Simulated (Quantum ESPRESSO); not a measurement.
# AlIr (P-1) in Quantum ESPRESSO: further runs

The runs below take AlIr through real-space fields, with PBE+D3(BJ), vdW-DF2.

Program: Quantum ESPRESSO 7.5. These are calculated values, not measurements. Logs are shortened: lines on timing, memory, paths and dates and some standing lists are left out, and cuts for length are marked.

## (1) The crystal as given

The typed cell holds 4 atoms: a = 2.995 Å, b = 4.235 Å, c = 4.235 Å, α = 90.00°, β = 90.00°, γ = 90.00°.

The cell comes from a database or a generator and needn't be the stable form of this composition.

## (2) Real-space fields, PBE+D3(BJ)

The input, pw.in:

```
&CONTROL
  calculation = 'scf'
  prefix = 'pwscf'
  outdir = './tmp'
  pseudo_dir = './pseudo'
  tprnfor = .true.
  tstress = .true.
  disk_io = 'low'
  verbosity = 'high'
/
&SYSTEM
  ibrav = 0
  nat = 4
  ntyp = 2
  ecutwfc = 68
  nbnd = 28
  occupations = 'smearing'
  smearing = 'fd'
  degauss = 0.00999582
  vdw_corr = 'grimme-d3'
  dftd3_version = 4
/
&ELECTRONS
  conv_thr = 8d-10
  electron_maxstep = 120
  mixing_beta = 0.5
  diago_david_ndim = 3
/
ATOMIC_SPECIES
Al    26.9815 Al.upf
Ir   192.2170 Ir.upf
CELL_PARAMETERS angstrom
  -2.9945548500    0.0000000000    0.0000000000
   0.0000000000    2.9945548500    2.9945548500
   0.0000000000    2.9945548500   -2.9945548500
ATOMIC_POSITIONS crystal
Al     0.9626550500    0.7848751800    0.0547333400
Al     0.0373449500    0.7151248200    0.4452666600
Ir     0.3150425200    0.5249218000    0.9270066700
Ir     0.6849574800    0.9750782000    0.5729933300
K_POINTS automatic
9 6 6 0 0 0
```

The input, pp_density.in:

```
&INPUTPP
  prefix = 'pwscf'
  outdir = './tmp'
  filplot = 'density.dat'
  plot_num = 0
/
&PLOT
  nfile = 1
  filepp(1) = 'density.dat'
  iflag = 3
  output_format = 6
  fileout = 'density.cube'
/
```

The input, pp_potential.in:

```
&INPUTPP
  prefix = 'pwscf'
  outdir = './tmp'
  filplot = 'potential.dat'
  plot_num = 11
/
&PLOT
  nfile = 1
  filepp(1) = 'potential.dat'
  iflag = 3
  output_format = 6
  fileout = 'potential.cube'
/
```

The input, pp_elf.in:

```
&INPUTPP
  prefix = 'pwscf'
  outdir = './tmp'
  filplot = 'elf.dat'
  plot_num = 8
/
&PLOT
  nfile = 1
  filepp(1) = 'elf.dat'
  iflag = 3
  output_format = 6
  fileout = 'elf.cube'
/
```

The input, pp_potential_ks.in:

```
&INPUTPP
  prefix = 'pwscf'
  outdir = './tmp'
  filplot = 'potential_ks.dat'
  plot_num = 1
/
&PLOT
  nfile = 1
  filepp(1) = 'potential_ks.dat'
  iflag = 3
  output_format = 6
  fileout = 'potential_ks.cube'
/
```

Potentials or basis: unnamed-code NC SR PBE.

The run is started by

```
$ OMP_NUM_THREADS=1 pw.x -in pw.in > pw.out
$ OMP_NUM_THREADS=1 pp.x -in pp_density.in > pp_density.out
$ OMP_NUM_THREADS=1 pp.x -in pp_potential.in > pp_potential.out
$ OMP_NUM_THREADS=1 pp.x -in pp_elf.in > pp_elf.out
$ OMP_NUM_THREADS=1 pp.x -in pp_potential_ks.in > pp_potential_ks.out
```

pw.out:

```text
[... set-up lines left out ...]
     Self-consistent Calculation

     iteration #  1     ecut=    68.00 Ry     beta= 0.50
     Davidson diagonalization with overlap

---- Real-time Memory Report at c_bands before calling an iterative solver
           296 MiB given to the printing process from OS
           271 MiB allocation reported by mallinfo(arena+hblkhd)
------------------
     ethr =  1.00E-02,  avg # of iterations =  4.2

     total energy              =    -550.63395156 Ry
     estimated scf accuracy    <       1.01282319 Ry
[... 100 lines left out ...]
---- Real-time Memory Report at c_bands before calling an iterative solver
           311 MiB given to the printing process from OS
           289 MiB allocation reported by mallinfo(arena+hblkhd)
------------------
     ethr =  5.12E-12,  avg # of iterations =  2.0

     End of self-consistent calculation

          k = 0.0000 0.0000 0.0000 (  3435 PWs)   bands (ev):

   -74.0433 -74.0215 -31.7071 -31.6401 -31.0232 -30.9036 -30.8953 -30.7304
     6.3908  10.5103  10.9599  11.2219  13.2201  13.9977  14.8620  14.9802
    15.1594  15.4861  16.9073  17.7046  18.3845  18.5483  22.3520  23.6790
    24.6298  26.9404  27.0106  27.9245

     occupation numbers
     1.0000   1.0000   1.0000   1.0000   1.0000   1.0000   1.0000   1.0000
     1.0000   1.0000   1.0000   1.0000   1.0000   1.0000   1.0000   1.0000
     1.0000   1.0000   0.9994   0.8146   0.0288   0.0088   0.0000   0.0000
     0.0000   0.0000   0.0000   0.0000
[... 944 lines left out ...]
     occupation numbers
     1.0000   1.0000   1.0000   1.0000   1.0000   1.0000   1.0000   1.0000
     1.0000   1.0000   1.0000   1.0000   1.0000   1.0000   1.0000   1.0000
     1.0000   1.0000   1.0000   1.0000   0.0588   0.0000   0.0000   0.0000
     0.0000   0.0000   0.0000   0.0000

          k =-0.1111-0.0833-0.2500 (  3439 PWs)   bands (ev):

   -74.0401 -74.0233 -31.7106 -31.6513 -31.0236 -30.9119 -30.9007 -30.7348
     7.4524  10.5052  10.8152  11.8008  13.3049  13.5946  14.2478  14.4028
    15.1746  15.4176  16.0301  16.5289  17.5018  20.3904  22.8709  24.6557
    25.3322  26.4115  26.9692  28.4084

     occupation numbers
     1.0000   1.0000   1.0000   1.0000   1.0000   1.0000   1.0000   1.0000
     1.0000   1.0000   1.0000   1.0000   1.0000   1.0000   1.0000   1.0000
     1.0000   1.0000   1.0000   1.0000   0.9513   0.0000   0.0000   0.0000
     0.0000   0.0000   0.0000   0.0000
[... 320 lines left out ...]
     occupation numbers
     1.0000   1.0000   1.0000   1.0000   1.0000   1.0000   1.0000   1.0000
     1.0000   1.0000   1.0000   1.0000   1.0000   1.0000   1.0000   1.0000
     1.0000   1.0000   1.0000   0.9999   0.0116   0.0000   0.0000   0.0000
     0.0000   0.0000   0.0000   0.0000

          k =-0.2222-0.0833-0.2500 (  3434 PWs)   bands (ev):

   -74.0378 -74.0222 -31.7235 -31.6714 -31.0217 -30.9311 -30.9201 -30.7403
     8.0610  10.8199  11.4033  11.8392  13.2053  13.6413  13.6749  14.0757
    15.2703  15.5637  16.3599  16.5101  18.3286  20.2491  22.1910  23.8764
    24.7836  25.7902  26.8626  28.1357

     occupation numbers
     1.0000   1.0000   1.0000   1.0000   1.0000   1.0000   1.0000   1.0000
     1.0000   1.0000   1.0000   1.0000   1.0000   1.0000   1.0000   1.0000
     1.0000   1.0000   1.0000   1.0000   0.0428   0.0000   0.0000   0.0000
     0.0000   0.0000   0.0000   0.0000
[... 320 lines left out ...]
     occupation numbers
     1.0000   1.0000   1.0000   1.0000   1.0000   1.0000   1.0000   1.0000
     1.0000   1.0000   1.0000   1.0000   1.0000   1.0000   1.0000   1.0000
     1.0000   1.0000   0.9999   0.9967   0.0036   0.0000   0.0000   0.0000
     0.0000   0.0000   0.0000   0.0000

          k =-0.3333-0.0833-0.2500 (  3421 PWs)   bands (ev):

   -74.0349 -74.0212 -31.7488 -31.6871 -31.0246 -30.9574 -30.9270 -30.7476
     8.9215  10.8622  11.3487  12.3770  12.9024  13.1936  14.1229  14.6752
    15.0909  15.7333  16.5570  17.0993  18.5934  19.8810  21.9688  22.5762
    24.1406  25.5491  25.8318  27.7511

     occupation numbers
     1.0000   1.0000   1.0000   1.0000   1.0000   1.0000   1.0000   1.0000
     1.0000   1.0000   1.0000   1.0000   1.0000   1.0000   1.0000   1.0000
     1.0000   1.0000   1.0000   0.9974   0.0063   0.0000   0.0000   0.0000
     0.0000   0.0000   0.0000   0.0000
[... 320 lines left out ...]
     occupation numbers
     1.0000   1.0000   1.0000   1.0000   1.0000   1.0000   1.0000   1.0000
     1.0000   1.0000   1.0000   1.0000   1.0000   1.0000   1.0000   1.0000
     1.0000   0.9998   0.9995   0.7506   0.0034   0.0004   0.0000   0.0000
     0.0000   0.0000   0.0000   0.0000

          k =-0.4444-0.0833-0.2500 (  3426 PWs)   bands (ev):

   -74.0327 -74.0209 -31.7715 -31.6932 -31.0279 -30.9754 -30.9264 -30.7527
     9.8177  10.7673  10.8774  12.2977  12.9540  13.3128  14.2055  14.6200
    15.9089  16.3420  16.7990  17.5535  18.5089  19.9829  20.7620  21.8409
    23.8369  24.4501  25.8147  27.3496

     occupation numbers
     1.0000   1.0000   1.0000   1.0000   1.0000   1.0000   1.0000   1.0000
     1.0000   1.0000   1.0000   1.0000   1.0000   1.0000   1.0000   1.0000
     1.0000   1.0000   0.9997   0.9303   0.0117   0.0000   0.0000   0.0000
     0.0000   0.0000   0.0000   0.0000
[... 138 lines left out ...]
     occupation numbers
     1.0000   1.0000   1.0000   1.0000   1.0000   1.0000   1.0000   1.0000
     1.0000   1.0000   1.0000   1.0000   1.0000   1.0000   1.0000   1.0000
     1.0000   1.0000   0.9994   0.9650   0.2116   0.0000   0.0000   0.0000
     0.0000   0.0000   0.0000   0.0000

     the Fermi energy is    17.9060 ev

!    total energy              =    -550.93706694 Ry
     estimated scf accuracy    <          1.5E-10 Ry
     smearing contrib. (-TS)   =      -0.00683028 Ry
     internal energy E=F+TS    =    -550.93023666 Ry

     The total energy is F=E-TS. E is the sum of the following terms:
     one-electron contribution =    -168.90607980 Ry
     hartree contribution      =     107.06634371 Ry
     xc contribution           =    -178.47795595 Ry
     ewald contribution        =    -310.46103091 Ry
     DFT-D3 Dispersion         =      -0.15151372 Ry

     convergence has been achieved in  10 iterations

     Forces acting on atoms (cartesian axes, Ry/au):

     atom    1 type  1   force =     1.00954276    0.76538919    0.97779502
     atom    2 type  1   force =    -1.00954276   -0.76538919   -0.97779502
     atom    3 type  2   force =    -0.93138908   -1.11963755   -0.53522897
     atom    4 type  2   force =     0.93138908    1.11963755    0.53522897
     The non-local contrib.  to forces
     atom    1 type  1   force =     1.01665308    1.04093867    0.93290691
     atom    2 type  1   force =    -1.01665308   -1.04093867   -0.93290691
     atom    3 type  2   force =     0.23072527    0.22068475    0.03794248
     atom    4 type  2   force =    -0.23072527   -0.22068475   -0.03794248
     The ionic contribution  to forces
     atom    1 type  1   force =     2.60693135    6.09706976    1.31303548
     atom    2 type  1   force =    -2.60693135   -6.09706976   -1.31303548
     atom    3 type  2   force =    -2.21249088   -5.32753495  -14.87032637
     atom    4 type  2   force =     2.21249088    5.32753495   14.87032637
     The local contribution  to forces
     atom    1 type  1   force =    -2.48512448   -6.23641090   -1.15191882
     atom    2 type  1   force =     2.48512448    6.23641090    1.15191882
     atom    3 type  2   force =     1.06497424    4.01345335   14.30329136
     atom    4 type  2   force =    -1.06497424   -4.01345335  -14.30329136
     The core correction contribution to forces
     atom    1 type  1   force =    -0.12896442   -0.13621900   -0.11602298
     atom    2 type  1   force =     0.12896442    0.13621900    0.11602298
     atom    3 type  2   force =    -0.01466762   -0.02583978   -0.00554947
     atom    4 type  2   force =     0.01466762    0.02583978    0.00554947
     The Hubbard contrib.    to forces
     atom    1 type  1   force =     0.00000000    0.00000000    0.00000000
     atom    2 type  1   force =     0.00000000    0.00000000    0.00000000
     atom    3 type  2   force =     0.00000000    0.00000000    0.00000000
     atom    4 type  2   force =     0.00000000    0.00000000    0.00000000
     The SCF correction term to forces
     atom    1 type  1   force =     0.00000001    0.00000039   -0.00000010
     atom    2 type  1   force =    -0.00000001   -0.00000039    0.00000010
     atom    3 type  2   force =     0.00000758    0.00001032    0.00000934
     atom    4 type  2   force =    -0.00000758   -0.00001032   -0.00000934

     DFT-D3 dispersion contribution to forces:
     atom    1 type  1   force =     0.00004722    0.00001027   -0.00020546
     atom    2 type  1   force =    -0.00004722   -0.00001027    0.00020546
     atom    3 type  2   force =     0.00006232   -0.00041125   -0.00059629
     atom    4 type  2   force =    -0.00006232    0.00041125    0.00059629

     Total force =     3.152340     Total SCF correction =     0.000022

     DFT-D3 dispersion Force =     0.001071

     Computing stress (Cartesian axis) and pressure

          total   stress  (Ry/bohr**3)                   (kbar)     P=     1747.84
   0.01252669   0.01031685   0.00515948         1842.74     1517.66      758.99
   0.01031685   0.01554144   0.00109982         1517.66     2286.22      161.79
   0.00515948   0.00109982   0.00757667          758.99      161.79     1114.57

     kinetic stress (kbar)  37240.13    -85.11    170.65
                              -85.11  37203.18    169.31
                              170.65    169.31  37510.93

     local   stress (kbar) -32452.68  -5737.14   -389.53
                            -5737.14  -4915.53  -4379.17
                             -389.53  -4379.17  -4590.16

     nonloc. stress (kbar)  16322.98    375.42    181.85
                              375.42  16351.76     15.63
                              181.85     15.63  16107.20

     hartree stress (kbar)  21515.85    694.57   -470.01
                              694.57  10058.48   2116.58
                             -470.01   2116.58  11882.42

     exc-cor stress (kbar)  43058.10     23.66     11.97
                               23.66  43059.06     -1.58
                               11.97     -1.58  43032.49

     corecor stress (kbar) -53334.80    -62.61    -29.54
                              -62.61 -53328.01     -7.52
                              -29.54     -7.52 -53295.76

     ewald   stress (kbar) -30451.31   6309.25   1283.64
                             6309.25 -46085.07   2250.05
                             1283.64   2250.05 -49475.45

     hubbard stress (kbar)      0.00      0.00      0.00
                                0.00      0.00      0.00
                                0.00      0.00      0.00

     DFT-D   stress (kbar)    -55.54     -0.38     -0.05
                               -0.38    -57.64     -1.51
                               -0.05     -1.51    -57.11

     XDM     stress (kbar)      0.00      0.00      0.00
                                0.00      0.00      0.00
                                0.00      0.00      0.00

     dft-nl  stress (kbar)      0.00      0.00      0.00
                                0.00      0.00      0.00
                                0.00      0.00      0.00

     TS-vdW  stress (kbar)      0.00      0.00      0.00
                                0.00      0.00      0.00
                                0.00      0.00      0.00

     MDB     stress (kbar)      0.00      0.00      0.00
                                0.00      0.00      0.00
                                0.00      0.00      0.00

     3D-RISM stress (kbar)      0.00      0.00      0.00
                                0.00      0.00      0.00
                                0.00      0.00      0.00

=------------------------------------------------------------------------------=
   JOB DONE.
=------------------------------------------------------------------------------=
```

Wall time 3.7 min (1 thread of AMD EPYC 7R13 (Zen 3), shared host); peak memory 0.32 GiB.

Results:

```yaml
Free_energy: -7495.8807 eV
Pressure: 174.8 GPa
Largest_force: 41.146 eV/Å
Band_gap_on_the_k_mesh: none (metal or under the smearing width)
```

Forces on the atoms (eV/Å):
```
Al   25.956  19.679  25.140
Al  -25.956 -19.679 -25.140
Ir  -23.947 -28.787 -13.761
Ir   23.947  28.787  13.761
```

Caveat: the pressure on the cell as given is tens of GPa; pairwise dispersion overbinds metals, which lowers pressure and volume; forces of over 1 eV/Å show positions far from the minimum, so gaps and moduli don't describe the material at rest. The run has no spin-orbit coupling, so splittings on Ir are missing.

[end of part 1 of 2]
